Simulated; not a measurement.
## ⁶⁵Cu NMR of the central transition in K₅CuCO₅

Cell: a computed structure from the Materials Project (it need not be an observed phase), taken as it stands.

Space group Aem2 (No. 39); a = 8.8654, b = 10.9398, c = 10.6539 Å.

```csv
site,Wyckoff,site symmetry,x,y,z
K1,4c,.m.,0.7589,0.7500,0.7146
K2,8d,1,0.7486,0.0348,0.5042
K4,4c,.m.,0.7656,0.7500,0.3008
K9,4b,..2,0.5000,0.0000,0.2479
Cu,4a,..2,0.0000,0.0000,0.2509
C,4c,.m.,0.4859,0.2500,0.5209
O15,8d,1,0.7971,0.0137,0.2515
O19,4c,.m.,0.4411,0.7500,0.6272
O20,8d,1,0.4481,0.1466,0.4686
```

One atom of each set is listed; the run and its k-mesh use a cell of 24 atoms with edges of 8.87, 7.64, 7.64 Å.

Method: Kohn–Sham DFT, PBE, plane waves and PAW, scalar-relativistic, 420 eV cutoff, Γ-centred 3×3×3 k-points, Fermi–Dirac smearing 0.02 eV.

⁶⁵Cu has I = 3/2 and Q = -204.0 mb (Pyykkö 2018); at 18.8 T its Larmor frequency is ν₀ = 227.5 MHz. Only the quadrupole interaction is simulated: positions count from each site's isotropic chemical shift, and shift anisotropy, dipolar and J coupling are left out.

Simulated pattern of one Cu site (static powder, Gaussian broadening 30 kHz):

```csv
offset (kHz),height
-441.8,0
-419.1,10
-396.4,57
-373.7,100
-351.0,95
-328.3,69
-305.6,56
-282.9,50
-260.2,46
-237.5,43
-214.8,40
-192.1,39
-169.4,37
-146.7,36
-124.0,36
-101.3,35
-78.6,35
-55.9,35
-33.2,35
-10.5,33
12.1,28
34.8,28
57.5,29
80.2,31
102.9,33
125.6,37
148.3,42
171.0,53
193.7,79
216.4,69
239.1,13
261.8,0
```

Question: Which |C_Q| and η does the pattern imply?

Answer: The pattern spans 626 kHz before broadening and its centre of gravity is at -115 kHz, which fixes P_Q; the places of the horns and steps fix η. That gives P_Q = 32.4 MHz, |C_Q| = 32.4 MHz and η = 0.05. The sign of C_Q can't be read from the pattern.

At Cu V_zz points along the line of its two bonds (within 1°).

The largest force is 0.3 eV/Å, so the atoms aren't at the calculated equilibrium and relaxing them would move these values. Semilocal functionals underestimate gradients at Cu(I) with two or three neighbours, in Cu₂O by a fifth to nearly a half.

The run behind this (24 atoms in its input) took 46 s (wall time) on one thread of Intel Xeon 6975P-C (Granite Rapids). Launch command: `dft run input.yaml --threads 1 --pin off --max-ram 2560MiB --backend cpu --events-out ev --progress --plain --runs-dir out`. The host was shared, and the program was a development build.
